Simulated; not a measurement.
CdAg: a run of the program with trial settings.

```yaml
crystal:
  lattice:
    - [1.8055540872, -2.5776342337, 0.0]
    - [1.8055540872, 2.5776342337, 0.0]
    - [0.0, 0.0, 5.0422423201]
  atoms:
    - { symbol: Cd, position: [0.5, 0.5, 0.5] }
    - { symbol: Ag, position: [0.0, 0.0, 0.0] }
basis:
  ecutwfc: 420
  xc_grid: 4
kpoints:
  mp_grid: { kspacing: 1.1 }
hamiltonian:
  xc: lc_wpbe
scf:
  occupations: { method: methfessel_paxton, width: "0.02 Ry" }
output:
  forces: true
  stress: true
  eigenvalues: true
```

Command:

```bash
dft run input.yaml --threads 1 --pin off --max-ram 1331MiB --backend cpu --events-out ev --progress --plain --runs-dir out
```

Output, shortened (HF is the Harris–Foulkes energy, dr2 the density residual in eV):

```text
SCF iter   2: HF=-15843.427180 eV  S|Δr|=    0.00e0  Δρ=3.93e-3  dr2=7.98e-3
SCF iter   3: HF=-15843.426472 eV  S|Δr|=    0.00e0  Δρ=1.10e-3  dr2=4.54e-4
SCF iter   4: HF=-15843.426560 eV  S|Δr|=    0.00e0  Δρ=4.41e-4  dr2=7.05e-5
   ...
SCF 1 converged in 8 iterations: F = -15843.426545 eV  dr2 = 7.02e-11
Initial density: handed on by an earlier stage of this run
Exchange kernel: α = 0.0000 at short range, 1.0000 at long range (ω = 0.7559 Å⁻¹), several ranges, Wigner–Seitz truncation, v(0) = 1661.9563 eV·Å³, q-mesh 2×2×2, nearest image of the exchange supercell L = 6.29 Å, pair-density grid 18×18×27, without the augmentation charges …
Frozen-core exchange: fock
SCF 2 stopped early in 11 iterations: F = -15839.914008 eV  dr2 = 6.47e-5
hybrid outer 1: dexx = +9.144e-2 eV, tail = 1.96e-4 eV
Exchange kernel: α = 0.0000 at short range, 1.0000 at long range (ω = 0.7559 Å⁻¹), several ranges, Wigner–Seitz truncation, v(0) = 1661.9563 eV·Å³, q-mesh 2×2×2, nearest image of the exchange supercell L = 6.29 Å, pair-density grid 18×18×27, without the augmentation charges …
Frozen-core exchange: fock
SCF iter   6: F=-15839.914795 eV  HF=-15839.914795 eV  S|Δr|=    0.00e0  Δρ=3.45e-6  dr2=4.99e-9
SCF 3 converged in 6 iterations: F = -15839.914795 eV  dr2 = 4.99e-9
  Residual-converged pass: ⟨swp⟩=2.0  max |occ|·‖R‖ = 2.0e-6 eV (tolerance 2.4e-6 eV) dr2=4.99e-9  dr2_onsite=5.18e-10  max |Δocc| = 2.2e-14
hybrid outer 2: dexx = +5.598e-5 eV, tail = 1.65e-7 eV, Δε = 1.07e-2 eV (about 3.58e-4 eV left of the loop's levels)
Exchange kernel: α = 0.0000 at short range, 1.0000 at long range (ω = 0.7559 Å⁻¹), several ranges, Wigner–Seitz truncation, v(0) = 1661.9563 eV·Å³, q-mesh 2×2×2, nearest image of the exchange supercell L = 6.29 Å, pair-density grid 18×18×27, without the augmentation charges …
Frozen-core exchange: fock
SCF iter   1: HF=-15839.914797 eV  Δρ=2.71e-6  dr2=3.16e-9
SCF iter   2: F=-15839.914797 eV  HF=-15839.914797 eV  S|Δr|=    0.00e0  Δρ=1.43e-6  dr2=7.05e-10
SCF 4 converged in 2 iterations: F = -15839.914797 eV  dr2 = 7.05e-10
  Residual-converged pass: ⟨swp⟩=2.0  max |occ|·‖R‖ = 2.2e-6 eV (tolerance 2.4e-6 eV) dr2=7.05e-10  dr2_onsite=1.18e-10  max |Δocc| = 2.2e-14
hybrid outer 3: dexx = +8.028e-9 eV, tail = 1.86e-9 eV, Δε = 2.31e-4 eV (about 4.04e-5 eV left of the loop's levels), ΔF = 1.03e-25 eV/Å (tail 6.23e-26)
hybrid SCF converged: 3 outer / 19 inner (+8 warm-up), last move |dexx| = 8.03e-9 eV, tail = 1.86e-9 eV
Stability not checked: this state was not tested for a lower state beside it, because the functional holds exact exchange (a hybrid, or Hartree-Fock), whose exchange loop this test does not read (fock_operator; see scf.lower_state_search)
Free energy (F): -15839.914797 eV
Frozen-core exchange: fock
E sigma→0 (E₀):  -15839.909999 eV
Entropy (-TS):   -0.019190 eV (-9.595 meV/atom)
Fermi energy:    11.104675 eV
--- Forces (eV/Å), atoms counted from 1 ---
  atom   1  Cd     0.00000000     0.00000000     0.00000000
  atom   2  Ag     0.00000000     0.00000000     0.00000000
--- Stress (GPa, compression-positive) ---
       -4.871749       0.000000       0.000000
        0.000000     -12.997380       0.000000
        0.000000       0.000000     -23.244095
  P = ⅓ Tr σ = -13.7044 GPa (-137.044 kbar)
```

The inputs are trials, many of them unsound on purpose. Their numbers show the effect of the settings and aren't properties of the material.

Wall times with 2 atoms in the input: PBE single point, 2.3 s; LC-wPBE single point, 14 s. They ran on one thread (processor not recorded). This isn't a like-for-like benchmark. The program was a development build.
